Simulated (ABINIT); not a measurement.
# TaRu in ABINIT: the effect of functional

TaRu:

```xyz
2
Lattice="3.0530 0.0000 0.0000 0.0000 3.0530 0.0000 0.0000 0.0000 3.3890" Properties=species:S:1:pos:R:3 pbc="T T T"
Ta    1.5265    1.5265    1.6945
Ru    0.0000    0.0000    0.0000
```

Alike in all runs:

```yaml
Program: ABINIT 10.8.3 (patched build)
Task: single point
Potentials_or_basis: JTH PAW PBE v2.0
Cutoff: 626 eV
k_mesh: 9 × 9 × 8
Occupations: fermi-dirac, width 0.05 eV
Spin: no spin polarisation
```

| functional | pressure (GPa) |
| --- | --- |
| LDA | ? |
| PBEsol | -5.0 |
| RPBE | 6.7 |
| BLYP | 12.7 |
| AM05 | -6.3 |
| r2SCAN | -0.6 |
| SCAN | -5.6 |
| revPBE | 5.6 |
| PW91 | 3.1 |
| WC | -3.5 |

Question: What does the run with functional LDA give?

Answer: Pressure -10.1 GPa.

Caveats: the PAW data sets were made with another functional, which shifts forces and pressure a little.

Runs at the PBE level aren't shown here.

Cost: 10 timed runs behind this (inputs of 2 atoms) took 56 s to 5.3 min of wall time each (median 69 s), on one thread of Intel Xeon Platinum 8488C (Sapphire Rapids). The hosts were shared, so the times are rough.
